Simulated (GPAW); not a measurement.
# TePtSe (P3m1) in GPAW: electron localisation function with PBE

Aim: the electron localisation function of TePtSe with PBE.

All numbers are computed with GPAW 26.7.0; they aren't measurements. Logs are shortened: lines on timing, memory, paths and dates and some standing lists are left out, and cuts for length are marked. The log counts tension as positive stress, the text compression.

## Step 1: The crystal as given

It takes space group P3m1 (No. 156, trigonal). The conventional cell has a = 3.908 Å, b = 3.908 Å, c = 5.342 Å, α = 90.00°, β = 90.00°, γ = 120.00°. Pt (site symmetry 3m) has 3 Se at 2.59 Å and 3 Te at 2.65 Å as nearest neighbours. Te (site symmetry 3m) has 3 Pt at 2.65 Å as nearest neighbours. Around Se (site symmetry 3m) lie 3 Pt at 2.59 Å.

The cell comes from a database or a generator and needn't be the stable form of this composition.

## Step 2: Electron localisation function, PBE

run.py

```python
from ase.dft.bandgap import bandgap
from ase.io import read, write
from ase.units import Bohr, GPa
from gpaw import GPAW, PW
from gpaw.elf import elf_from_dft_calculation

atoms = read('TePtSe.cif')

calc = GPAW(mode=PW(230),
            xc='PBE',
            kpts={'size': (4, 4, 3), 'gamma': True},
            occupations={'name': 'fermi-dirac', 'width': 0.01},
            nbands=23,
            convergence={'density': 1e-05, 'energy': 1e-05},
            maxiter=150,
            txt='gpaw.txt')
atoms.calc = calc
energy = atoms.get_potential_energy()
forces = atoms.get_forces()
stress = atoms.get_stress()
calc.write('gs.gpw')
write('result.traj', atoms)
print(f'Energy: {energy:.6f} eV')
print('Forces (eV/A):')
print(forces.round(4))
print('Stress (GPa):', (stress / GPa).round(3))
print('Fermi level:', round(calc.get_fermi_level(), 4), 'eV')
print(f'Gap: {bandgap(calc)[0]:.4f} eV, direct: {bandgap(calc, direct=True)[0]:.4f} eV')

# fields on the real-space grid
write('density.cube', atoms, data=calc.get_pseudo_density() * Bohr**3)
write('potential.cube', atoms, data=calc.get_electrostatic_potential())
write('elf.cube', atoms, data=elf_from_dft_calculation(calc).data)
```

TePtSe.cif

```cif
data_TePtSe
_cell_length_a 3.90766741
_cell_length_b 3.90766741
_cell_length_c 5.34241448
_cell_angle_alpha 90.00000000
_cell_angle_beta 90.00000000
_cell_angle_gamma 120.00000000
_space_group_name_H-M_alt 'P3m1'
_space_group_name_Hall 'P 3 -2"'
_space_group_IT_number 156
loop_
_space_group_symop_operation_xyz
'x,y,z'
'-y,x-y,z'
'-x+y,-x,z'
'-y,-x,z'
'-x+y,y,z'
'x,x-y,z'
loop_
_atom_site_label
_atom_site_type_symbol
_atom_site_symmetry_multiplicity
_atom_site_Wyckoff_symbol
_atom_site_fract_x
_atom_site_fract_y
_atom_site_fract_z
_atom_site_occupancy
Pt1 Pt 1 b 0.3333333333 0.6666666667 0.9924856600 1
Te1 Te 1 a 0.0000000000 0.0000000000 0.2526146700 1
Se1 Se 1 c 0.6666666667 0.3333333333 0.7548986700 1
```

Potentials or basis: GPAW PAW data sets (gpaw-data 1.2.1), pw.

Run with:

```
$ OMP_NUM_THREADS=1 python run.py
```

gpaw.txt:

```text
__  _  _
 | _ |_)|_||  |
 |__||  | ||/\| - 26.7.0

Input parameters:
  mode=PW(ecut=230.00000000000003),
  convergence={'density': 1e-05, 'energy': 1e-05},
  kpts=MonkhorstPack(size=(4, 4, 3), gamma=True),
  maxiter=150,
  nbands=23,
  occupations=Occupations(name='fermi-dirac', width=0.01),
  xc=XC(name='PBE')

Diagonalizing LCAO Hamiltonian
Converting LCAO to pw mode

         Pt

             Se

       Te

Atoms  # Å, Bohr magnetons
|   | symbol |         x |        y |        z |    initial magnetic moments |
|---|--------|-----------|----------|----------|-----------------------------|
| 0 |     Pt | -0.000000 | 2.256093 | 5.302270 | ( 0.0000,  0.0000,  0.0000) |
| 1 |     Te |  0.000000 | 0.000000 | 1.349572 | ( 0.0000,  0.0000,  0.0000) |
| 2 |     Se |  1.953834 | 1.128046 | 4.032982 | ( 0.0000,  0.0000,  0.0000) |

Unit cell  # Å
| periodic |         x |        y |        z |  lengths |     angles |
|----------|-----------|----------|----------|----------|------------|
|      yes |  3.907667 | 0.000000 | 0.000000 | 3.907667 |  90.000000 |
|      yes | -1.953834 | 3.384139 | 0.000000 | 3.907667 |  90.000000 |
|      yes |  0.000000 | 0.000000 | 5.342414 | 5.342414 | 120.000000 |

Number of symmetries: 6
Symmetry operations  # r_c * U_cc + t_c -> r_c
|   | kind |            matrix            |
|---|------|------------------------------|
| 0 |  σ   |  1, 1, 0,  0,-1, 0,  0, 0, 1 |
| 1 |  E   |  1, 0, 0,  0, 1, 0,  0, 0, 1 |
| 2 |  C3  |  0, 1, 0, -1,-1, 0,  0, 0, 1 |
| 3 |  σ   |  0,-1, 0, -1, 0, 0,  0, 0, 1 |
| 4 |  σ   | -1, 0, 0,  1, 1, 0,  0, 0, 1 |
| 5 |  C3  | -1,-1, 0,  1, 0, 0,  0, 0, 1 |

BZ-sampling:
  Number of BZ points: 48
  Number of IBZ points: 9

  Monkhorst-Pack size: [4, 4, 3]
  Monkhorst-Pack shift: [0.125, 0.125, 0.0]

K-points  # in reciprocal-cell coordinates
|   |                                coordinates |     weight |
|---|--------------------------------------------|------------|
| 0 | (  0.00000000,   0.00000000,   0.00000000) | 0.02083333 |
| 1 | (  0.00000000,   0.00000000,   0.33333333) | 0.04166667 |
| 2 | (  0.25000000,   0.00000000,  -0.33333333) | 0.12500000 |
| 3 | (  0.25000000,   0.00000000,   0.00000000) | 0.12500000 |
| 4 | (  0.25000000,   0.00000000,   0.33333333) | 0.12500000 |
| 5 | (  0.50000000,   0.25000000,   0.00000000) | 0.12500000 |
| 6 | (  0.50000000,   0.25000000,   0.33333333) | 0.25000000 |
| 7 | (  0.50000000,   0.50000000,   0.00000000) | 0.06250000 |
| 8 | (  0.50000000,   0.50000000,   0.33333333) | 0.12500000 |

Plane wave coefficients: 567
Cutoff: 230.00000000000003 eV

Spin-components: 1 (collinear spins)
Bands:           23
Projectors:      16
Spin-degeneracy: 2
Datatype:        complex128

Parallelization:
  kpt:    1
  domain: 1
  band:   1

Density:
  Valence electrons: 28.0
  Components: 1
  Grid points: [14 14 20]
  Charge: 0.0  # |e|

Potential:
  Grid points: [14 14 20]

species:
  Pt:
    name:    Platinum
    Z:       78.0
    valence: 16
    core:    62
    charge:  0.0  # [|e|]
    compensation charges:
      type: gauss
      rc: 0.41  # [Å]
      lmax: 2
    cutoffs:
      filter: 2.26  # [Å]
      core: 2.26  # [Å]
    projectors
    | kind |    occ | energy [eV] | rcut [Å] |
    |------|--------|-------------|----------|
    |   6s |  1.000 |      -5.628 |    1.307 |
    |   5p |  6.000 |     -56.051 |    1.371 |
    |   6p |  0.000 |      -0.845 |    1.371 |
    |   5d |  9.000 |      -6.153 |    1.307 |
    |    s |        |      21.583 |    1.307 |
    |    d |        |      21.058 |    1.307 |

    Using partial waves for Pt as LCAO basis

  Te:
    name:    Tellurium
    Z:       52.0
    valence: 6
    core:    46
    charge:  0.0  # [|e|]
    compensation charges:
      type: gauss
      rc: 0.36  # [Å]
      lmax: 2
    cutoffs:
      filter: 2.09  # [Å]
      core: 3.17  # [Å]
    projectors
    | kind |    occ | energy [eV] | rcut [Å] |
    |------|--------|-------------|----------|
    |   5s |  2.000 |     -15.089 |    1.180 |
    |   5p |  4.000 |      -5.955 |    1.196 |
    |    s |        |      12.123 |    1.180 |
    |    p |        |      21.256 |    1.196 |
    |    d |        |       0.000 |    1.238 |

    Using partial waves for Te as LCAO basis

  Se:
    name:    Selenium
    Z:       34.0
    valence: 6
    core:    28
    charge:  0.0  # [|e|]
    compensation charges:
      type: gauss
      rc: 0.27  # [Å]
      lmax: 2
    cutoffs:
      filter: 1.77  # [Å]
      core: 2.67  # [Å]
    projectors
    | kind |    occ | energy [eV] | rcut [Å] |
    |------|--------|-------------|----------|
    |   4s |  2.000 |     -17.277 |    0.847 |
    |   4p |  4.000 |      -6.512 |    1.005 |
    |    s |        |       9.935 |    0.847 |
    |    p |        |      20.699 |    1.005 |
    |    d |        |       0.000 |    0.847 |

    Using partial waves for Se as LCAO basis

Reference energy: -751269.578332  # eV

eigensolver:
  PPCG
  Converge bands: occupied
  niter=2

density mixing:
  MSR1-Mixer
  Pratt-step length: 0.05
  Maximum mixing coefficient: 0.75
  Old densities: 10
  SVD Regularization: 0.005
  Good broyden scale: 1.0
  Trust region scale: 1.0
  Backstep threshold: 4.0
  History deletion threshold: 6.0
  Fourier metric: weight=20.0, sigma=0.015

occupation numbers:
  Fermi-Dirac:
    width: 0.0100  # eV

poisson solver:
  ecut: 1840.0000000000002  # eV

xc functional:
  name: PBE with 2 nearest neighbor stencil

convergence criteria:
- Maximum integral of absolute [dens]ity change: 1e-05 electrons / valence electron
- Maximum [total energy] change in last 3 cyles: 1e-05 eV / valence electron
- Maximum integral of absolute [eigenst]ate change: 4e-08 eV^2 / valence electron
maximum number of iterations: 150

SCF iterations
|iter     | |      energy | eigst |  dens |
|---------|-|-------------|-------|-------|
|iter:   1| |  -14.069707 | +0.01 |       |
|iter:   2| |  -13.813845 | -2.05 | -1.10 |
|iter:   3| |  -13.407060 | -2.01 | -1.17 |
|iter:   4| |  -13.379895 | -3.27 | -1.53 |
|iter:   5| |  -13.370129 | -3.70 | -1.83 |
|iter:   6| |  -13.369772 | -4.35 | -2.46 |
|iter:   7| |  -13.369582 | -4.99 | -2.85 |
|iter:   8| |  -13.369586c| -6.06 | -3.32 |
|iter:   9| |  -13.369586c| -7.53c| -4.00 |
|iter:  10| |  -13.369587c| -7.70c| -4.57 |
|iter:  11| |  -13.369587c| -8.34c| -5.23c|

Converged in 11 steps
Energy contributions relative to reference atoms: (reference = -751269.578332)

Energy contributions:
  Kinetic:           7.640082
  Coulomb:          -9.867494
  Zero:              0.328937
  External:          0.000000
  Xc:              -11.470549
  Entropy:          -0.001126
  Spinorbit:         0.000000
  ----------------------------
  Free energy:     -13.370150
  Extrapolated:    -13.369587

dipole moment: (-8.525479, -14.315825, 17.207388)  # |e|*Ang

Fermi level: 7.857
Eigenvalues  # (at kpt = [0.000, 0.000, 0.000])
| band index |      eig [eV] | occ [0-2] |
|------------|---------------|-----------|
|          0 |       -45.776 |     2.000 |
|        ... |               |           |
|          5 |         1.208 |     2.000 |
|          6 |         2.043 |     2.000 |
|          7 |         2.044 |     2.000 |
|          8 |         4.095 |     2.000 |
|          9 |         4.095 |     2.000 |
|         10 |         5.242 |     2.000 |
[... 8 lines left out ...]
|         19 |        14.425 |     0.000 |
|         20 |        17.649 |     0.000 |
|        ... |               |           |
|         22 |        18.502 |     0.000 |

No gap
No difference between direct/indirect transitions

Forces  # eV/Ang
|        x |       y |        z |
|----------|---------|----------|
|  0.00000 | 0.00000 | -0.03531 |  # Pt   0
| -0.00000 | 0.00000 |  0.11478 |  # Te   1
| -0.00000 | 0.00000 | -0.07958 |  # Se   2

Stress tensor  # eV/Ang^3
|         x |         y |         z |
|-----------|-----------|-----------|
|  0.003880 | -0.000000 | -0.000000 |
| -0.000000 |  0.003880 |  0.000000 |
| -0.000000 |  0.000000 |  0.021890 |

# Writing to gs.gpw (mode='')
```

Wall time 3.6 s (1 thread of Arm Neoverse V2, shared host); peak memory 0.13 GiB.

These settings aren't checked as converged: the numbers below hold their error.

What came out:

* Free energy: -13.3701 eV
* Pressure: -1.6 GPa
* Largest force: 0.115 eV/Å
* Band gap on the k mesh: none (metal or under the smearing width)

Caveat: the k mesh is coarse (spacing up to 0.46 Å⁻¹), so the values aren't converged; the cutoff is short for stress and forces, so pressures can be off by a GPa or more.
